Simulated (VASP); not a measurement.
Crystal: SrGeO3.

```xyz
5
Lattice="3.8568 0.0000 0.0000 0.0000 3.8568 0.0000 0.0000 0.0000 3.8568" Properties=species:S:1:pos:R:3 pbc="T T T"
Sr    0.0000    0.0000    0.0000
Ge    1.9284    1.9284    1.9284
O     0.0000    1.9284    1.9284
O     1.9284    0.0000    1.9284
O     1.9284    1.9284    0.0000
```

The cell comes from a database or a generator and needn't be the stable form of this composition.

- Program: VASP 6.6.1
- Task: single point
- Functional: PBE
- Potentials or basis: VASP PAW PBE potentials, release 64 (Sr_sv, Ge_d, O)
- Cutoff: 520 eV
- k mesh: 7 × 7 × 7
- Occupations: fermi-dirac, width 0.05 eV
- Spin: no spin polarisation

On this cell: pressure 0.3 GPa; largest force zero by symmetry; band gap on the k mesh none (metal or under the smearing width).

The same run follows on a disturbed copy (atoms moved at random, drawn with an rms of 0.05 Å):

```
Sr Ge O
1.0
     3.85681    0.00000    0.00000
     0.00000    3.85681    0.00000
     0.00000    0.00000    3.85681
Sr Ge O
1 1 3
Direct
  0.99800 0.00813 0.00210
  0.49735 0.50428 0.48956
  0.00107 0.48431 0.49943
  0.49954 0.98210 0.50072
  0.50891 0.50216 0.00979
```

**Question.** What changes?

**Answer.** The energy (extrapolated to zero smearing) moves by +15.1 meV/atom; pressure 1.7 GPa; largest force 1.041 eV/Å; band gap on the k mesh none (metal or under the smearing width).

Forces on the atoms (eV/Å):
```
Sr   0.025 -0.186 -0.135
Ge   0.094 -0.558  0.688
O    0.004 -0.010  0.160
O    0.004  1.030  0.153
O   -0.128 -0.276 -0.866
```

Stress tensor (GPa, compression positive):
```
 0.35 -0.04  0.01
-0.04  2.46  0.36
 0.01  0.36  2.22
```

Cost: of two timed runs behind this (PBE single point; inputs of 5 atoms), the shorter needed 23 s of wall time and the longer 2.9 min, on one MPI rank of Intel Xeon Platinum 8559C (Emerald Rapids). Launch command: `mpirun -np 1 vasp_std > vasp.out`. The hosts were shared with other jobs.
